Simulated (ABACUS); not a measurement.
# TiSi (Cmmm) in ABACUS: a series of runs

Aim: see how the results for TiSi move with the level of theory and the settings. Levels: LDA, PBE. Tasks: single point.

All numbers are computed with ABACUS 3.10.1; they aren't measurements. Logs are shortened: lines on timing, memory, paths and dates and some standing lists are left out, and cuts for length are marked.

## Step 1: The crystal as given

Symmetry: Cmmm, No. 65, orthorhombic system. Conventional cell: a = 3.632 Å, b = 4.235 Å, c = 3.804 Å, α = 90.00°, β = 90.00°, γ = 90.00°. Ti (site symmetry mmm) is surrounded by 8 Si at 2.63 to 2.85 Å and 4 Ti at 2.79 Å. Si (site symmetry mmm) is surrounded by 8 Ti at 2.63 to 2.85 Å and 4 Si at 2.79 Å.

The cell comes from a database or a generator and needn't be the stable form of this composition.

## Step 2: Single point, LDA

INPUT

```
INPUT_PARAMETERS
suffix              TiSi
calculation         scf
basis_type          lcao
pseudo_dir          ./
orbital_dir         ./
symmetry            1
dft_functional      pz
ecutwfc             100
pseudo_rcut         7
nspin               1
nbands              12
ks_solver           genelpa
smearing_method     fd
smearing_sigma      0.00367493
scf_thr             1e-07
scf_nmax            100
mixing_type         broyden
mixing_beta         0.7
cal_force           1
cal_stress          1
out_mul             1
out_chg             1
out_pot             2
out_elf             1
```

STRU

```
ATOMIC_SPECIES
Ti 47.8670 Ti_ONCV_PBE-1.2.upf
Si 28.0850 Si_ONCV_PBE-1.2.upf

NUMERICAL_ORBITAL
Ti_confined-atom_7au_3s2p2d1f.orb
Si_confined-atom_7au_2s2p1d.orb

LATTICE_CONSTANT
1.8897261246

LATTICE_VECTORS
1.8161780000 -2.1176240000 0.0000000000
1.8161780000 2.1176240000 0.0000000000
0.0000000000 0.0000000000 3.8039340000

ATOMIC_POSITIONS
Direct

Ti
0.0
1
0.5000000000 0.5000000000 0.0000000000 1 1 1

Si
0.0
1
0.0000000000 0.0000000000 0.5000000000 1 1 1
```

KPT

```
K_POINTS
0
Gamma
10 10 7 0 0 0
```

Potentials or basis: SG15 ONCV 1.2 PBE, DZP LCAO (the cutoffs set its grid).

Started as:

```console
> OMP_NUM_THREADS=1 mpirun -np 4 abacus > log
```

running log:

```text
ABACUS v3.10.1

               Atomic-orbital Based Ab-initio Computation at UStc

 ------------------------------------------------------------------------------------

 READING GENERAL INFORMATION
                           global_out_dir = OUT.TiSi/
                           global_in_card = INPUT
                               pseudo_dir = ./
                              orbital_dir = ./
                                    DSIZE = 4
                                    GSIZE = 1

 READING UNITCELL INFORMATION
                                    ntype = 2
                  lattice constant (Bohr) = 1.88973
              lattice constant (Angstrom) = 1

 READING ATOM TYPE 1
                               atom label = Ti
                      L=0, number of zeta = 3
                      L=1, number of zeta = 2
                      L=2, number of zeta = 2
                      L=3, number of zeta = 1
             number of atom for this type = 1

 READING ATOM TYPE 2
                               atom label = Si
                      L=0, number of zeta = 2
                      L=1, number of zeta = 2
                      L=2, number of zeta = 1
             number of atom for this type = 1

                        TOTAL ATOM NUMBER = 2
DIRECT COORDINATES
    atom                   x                   y                   z     mag                  vx                  vy                  vz
taud_Ti1            0.5000000000        0.5000000000        0.0000000000  0.0000        0.0000000000        0.0000000000        0.0000000000
taud_Si1            0.0000000000        0.0000000000        0.5000000000  0.0000        0.0000000000        0.0000000000        0.0000000000

                          Volume (Bohr^3) = 197.454
                             Volume (A^3) = 29.2597

 Lattice vectors: (Cartesian coordinate: in unit of a_0)
             +1.81618            -2.11762                  +0
             +1.81618            +2.11762                  +0
                   +0                  +0            +3.80393
 Reciprocal vectors: (Cartesian coordinate: in unit of 2 pi/a_0)
            +0.275303           -0.236114                  +0
            +0.275303           +0.236114                  -0
                   -0                  -0           +0.262886
 The esolver type has been set to : ksdft_lcao

                PAO radial cut off (Bohr) = 7

 Read in pseudopotential file is Ti_ONCV_PBE-1.2.upf
                     pseudopotential type = NC
          exchange-correlation functional = PBE
                 nonlocal core correction = 0
                        valence electrons = 12
                                     lmax = 2
                           number of zeta = 0
                     number of projectors = 6
                           L of projector = 0
                           L of projector = 0
                           L of projector = 1
                           L of projector = 1
                           L of projector = 2
                           L of projector = 2
 XC functional updated to : pz
          exchange-correlation functional = PZ
                PAO radial cut off (Bohr) = 7

 Read in pseudopotential file is Si_ONCV_PBE-1.2.upf
                     pseudopotential type = NC
          exchange-correlation functional = PBE
                 nonlocal core correction = 0
                        valence electrons = 4
                                     lmax = 1
                           number of zeta = 0
                     number of projectors = 4
                           L of projector = 0
                           L of projector = 0
                           L of projector = 1
                           L of projector = 1
 XC functional updated to : pz
          exchange-correlation functional = PZ
     initial pseudo atomic orbital number = 0

 SETUP THE ELECTRONS NUMBER
            electron number of element Ti = 12
      total electron number of element Ti = 12
            electron number of element Si = 4
      total electron number of element Si = 4
            AUTOSET number of electrons:  = 16
                           occupied bands = 8
                                   NLOCAL = 39
                                   NBANDS = 12
                                   NBANDS = 12
                                   NLOCAL = 39

%%%%%%%%%%%%%%%%%%%%%%%%%%%%%%%%%%%%%%%%%%%%%%%%%%%%%%%%%%%%%%%%%%%%%%%%%%%%%%%%%%%%%%%%%%%%%%%%%%%%%%%%%%
 Warning: the number of valence electrons in pseudopotential > 4 for Ti: [Ar] 3d2 4s2
[... 96 lines left out ...]
                       right hand lattice = 1
                        ROTATION MATRICES = 8
                               nkstot_ibz = 124
K-POINTS REDUCTION ACCORDING TO SYMMETRY
     IBZ    DIRECT_X    DIRECT_Y    DIRECT_Z  WEIGHT  ibz2bz
       1  0.00000000  0.00000000  0.00000000  0.0014       0
       2  0.10000000  0.00000000  0.00000000  0.0057       1
       3  0.20000000  0.00000000  0.00000000  0.0057       2
       4  0.30000000  0.00000000  0.00000000  0.0057       3
       5  0.40000000  0.00000000  0.00000000  0.0057       4
       6  0.50000000  0.00000000  0.00000000  0.0029       5
[... 22 lines left out ...]
      29  0.50000000  0.40000000  0.00000000  0.0057      45
      30 -0.40000000  0.40000000  0.00000000  0.0029      46
[... 94 further k points ...]

                               nkstot now = 124
[... K-POINTS DIRECT COORDINATES: 124 rows ...]

           k-point number in this process = 124
       minimum distributed K point number = 124
[... stars of the k points ...]

[... K-POINTS CARTESIAN COORDINATES: 124 rows ...]

[... K-POINTS DIRECT COORDINATES: 124 rows ...]

 SETUP PLANE WAVES FOR WAVE FUNCTIONS
     energy cutoff for wavefunc (unit:Ry) = 100
              fft grid for wave functions = [ 36, 36, 45 ]
                    number of plane waves = 4437
                         number of sticks = 265

 PARALLEL PW FOR WAVE FUNCTIONS
     PROC   COLUMNS(POT)             PW
        1             66           1110
        2             66           1110
        3             67           1109
        4             66           1108
 --------------- sum -------------------
        4            265           4437

 SET NONLOCAL PSEUDOPOTENTIAL PROJECTORS
 SET NONLOCAL PSEUDOPOTENTIAL PROJECTORS
 max number of nonlocal projetors among all species is 6

 -------------------------------------------
 SELF-CONSISTENT
 -------------------------------------------

 SETUP SEARCHING RADIUS FOR PROGRAM TO SEARCH ADJACENT ATOMS
                  longest orb rcut (Bohr) = 7
   longest nonlocal projector rcut (Bohr) = 3.64
                     search radius (Bohr) = 21.3
              searching radius is (Bohr)) = 21.3
         searching radius unit is (Bohr)) = 1.89
                         PeriodicBoundary = 1
                        Radius(unit:lat0) = 11.3
                                   glayer = [ 6, 6, 4 ]
                             glayer_minus = [ 5, 5, 3 ]

Find the coordinate range of the input atom(unit:lat0).
                                  min_tau = [ -18.2, -21.2, -11.4 ]
                                  max_tau = [ 20, 21.2, 13.3 ]
                                BoxNumber = [ 11, 11, 7 ]

 SETUP EXTENDED REAL SPACE GRID FOR GRID INTEGRATION
                          real space grid = [ 36, 36, 45 ]
                 big cell numbers in grid = [ 9, 9, 15 ]
             meshcell numbers in big cell = [ 4, 4, 3 ]
                        extended fft grid = [ 13, 13, 15 ]
                dimension of extened grid = [ 36, 36, 46 ]
                            UnitCellTotal = 100
              Atom number in sub-FFT-grid = 2
    Local orbitals number in sub-FFT-grid = 39
                                ParaV.nnr = 55402
                                 init_chg = atomic

 LCAO ALGORITHM --------------- ION=   1  ELEC=   1--------------------------------

 Density error is 0.0758379451807
----------------------------------------------------------
     Energy           Rydberg                 eV
----------------------------------------------------------
 E_KohnSham     -123.0854063967      -1674.6628676408
 E_Harris       -125.7197832243      -1710.5054031753
 E_Fermi        1.0199035332         13.8764994622
----------------------------------------------------------
[... 80 lines left out ...]
 Density error is 4.27245835214e-08
----------------------------------------------------------
     Energy           Rydberg                 eV
----------------------------------------------------------
 E_KohnSham     -123.1183542835      -1675.1111466381
 E_KS(sigma->0) -123.1180373398      -1675.1068343978
 E_Harris       -123.1183524163      -1675.1111212331
 E_band         -9.3347301373        -127.0055191593
 E_one_elec     -45.2677309967       -615.8990770859
 E_Hartree      28.8778550513        392.9033747152
 E_xc           -16.6525027580       -226.5689234699
 E_Ewald        -90.0753416926       -1225.5378963169
 E_entropy(-TS) -0.0006338874        -0.0086244807
 E_descf        0.0000000000         0.0000000000
 E_exx          0.0000000000         0.0000000000
 E_Fermi        0.9807079627         13.3432163673
----------------------------------------------------------

 charge density convergence is achieved
 final etot is -1675.1111466 eV
 EFERMI = 13.343216367 eV
The vacuum level is -11.253273807 eV

 STATE ENERGY(eV) AND OCCUPATIONS    NSPIN == 1
 1/124 kpoint (Cartesian) = 0.0000 0.0000 0.0000 (829 pws)
       1       -43.1904     0.00285714
       2       -19.5532     0.00285714
       3       -19.1189     0.00285714
       4       -18.9984     0.00285714
       5        1.66304     0.00285714
       6        10.9450     0.00285714
       7        11.7425     0.00285714
       8        12.2718     0.00285714
       9        15.0607    3.45207e-18
      10        15.7665    2.55657e-24
      11        16.3410    2.61582e-29
      12        18.5965    6.70514e-49
[... 57 lines left out ...]
 6/124 kpoint (Cartesian) = 0.13765 -0.11806 0.0000 (797 pws)
       1       -43.1189     0.00571429
       2       -19.6349     0.00571429
       3       -19.4781     0.00571429
       4       -19.0172     0.00571429
       5        5.79388     0.00571429
       6        7.03433     0.00571429
       7        10.5142     0.00571429
       8        12.5316     0.00571429
       9        15.0825    4.46374e-18
      10        15.8050    2.36579e-24
      11        17.7671    2.14657e-41
      12        18.1604    8.23517e-45

[... levels at 118 further k points ...]

 correction force for each atom along direction 1 is 2.26936e-14
 correction force for each atom along direction 2 is 2.92152e-15
 correction force for each atom along direction 3 is 2.52869e-15
------------------------------------------------------------------------------------------
 TOTAL-FORCE (eV/Angstrom)
------------------------------------------------------------------------------------------
                       Ti1         0.0000000000         0.0000000000         0.0000000000
                       Si1         0.0000000000         0.0000000000         0.0000000000
------------------------------------------------------------------------------------------

----------------------------------------------------------------
 TOTAL-STRESS (KBAR)
----------------------------------------------------------------
       -45.1149501238         0.0000000000         0.0000000000
         0.0000000000       -39.6761492304         0.0000000000
         0.0000000000         0.0000000000       -30.4702395589
----------------------------------------------------------------
 TOTAL-PRESSURE: -38.420446 KBAR

 --------------------------------------------
 !FINAL_ETOT_IS -1675.1111466381462378 eV
 --------------------------------------------
```

It took 4.4 s on 4 MPI ranks of Intel Xeon 6975P-C (Granite Rapids), shared host; peak memory 0.44 GiB.

What came out:

```yaml
Free_energy: -1675.1111 eV
Pressure: -3.8 GPa
Band_gap_on_the_k_mesh: none (metal or under the smearing width)
Mulliken_charges: Ti +0.32; Si -0.32 e
```

Stress tensor (GPa, compression positive):
```
-4.51  0.00  0.00
 0.00 -3.97  0.00
 0.00  0.00 -3.05
```

Levels at points of the mesh, in eV from the Fermi level:
| k point | band 5 | band 6 | band 7 | band 8 | band 9 | band 10 | band 11 | band 12 |
| --- | --- | --- | --- | --- | --- | --- | --- | --- |
| (0.00, 0.00, 0.00) | -11.68 | -2.40 | -1.60 | -1.07 | 1.72 | 2.42 | 3.00 | 5.25 |
| (0.50, 0.00, 0.00) | -7.55 | -6.31 | -2.83 | -0.81 | 1.74 | 2.46 | 4.42 | 4.82 |
| (0.50, 0.50, 0.00) | -5.76 | -3.67 | -1.43 | -1.29 | -0.85 | -0.29 | 2.94 | 3.24 |

Caveat: the atomic orbitals were generated for these runs and aren't a published set; Mulliken charges move with the basis; the potentials were made for another functional, which shifts forces and pressure; the basis of atomic orbitals isn't converged, which shifts pressures, moduli and gaps.

(Part 1 of 2 ends here.)
